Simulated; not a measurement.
BPO4: field gradients at two levels of theory

Cell: an entry of the Crystallography Open Database (COD), ions relaxed with PBE at fixed cell.

Space group P3_121 (No. 152); a = 4.4605, c = 9.9000 Å, γ = 120.00°.

| site | Wyckoff | site symmetry | x | y | z |
| --- | --- | --- | --- | --- | --- |
| B | 3a | .2. | 0.4633 | 0.0000 | 0.3333 |
| P | 3b | .2. | 0.4625 | 0.0000 | 0.8333 |
| O7 | 6c | 1 | 0.4018 | 0.2870 | 0.8884 |
| O13 | 6c | 1 | 0.4037 | 0.2748 | 0.3829 |

One atom of each set is listed.

First run. Level of theory: DFT, PBE, plane waves and PAW, scalar-relativistic, 420 eV cutoff, Γ-centred 5×5×2 k-points, Fermi–Dirac smearing 0.02 eV.

```tsv
site	V_zz (10²¹ V/m²)	η
B	0.11	0.78
P	1.35	0.58
O7	13.18	0.31
O13	13.05	0.33
```

Second run. The same atoms and settings, except that the functional is r2SCAN and the cutoff is 500 eV.

Q: What does the second run give?

A: 

```csv
site,V_zz,η,change of V_zz
B,0.11,0.65,0.00
P,1.35,0.54,0.00
O7,13.28,0.31,+0.10
O13,13.16,0.33,+0.11
```

The largest change of V_zz is on O13, from 13.05 to 13.16. In per cent, |V_zz| changes by 0 on P, +1 on O (all sites that start above 0.5).

For the first run: At this cell the PBE pressure is 5 GPa, so with PBE the cell would grow if it were relaxed.
For the second run: The largest force is 0.4 eV/Å, so the atoms aren't at the calculated equilibrium and relaxing them would move these values.

Run times: of two timed runs behind this (inputs of 18 atoms), the shorter took 74 s of wall time and the longer 1.9 min, on one thread of Arm Neoverse N1. Launch command: `dft run input.yaml --threads 1 --pin off --max-ram 3072MiB --backend cpu --events-out ev --progress --plain --runs-dir out`. The hosts were shared, and the program was a development build.
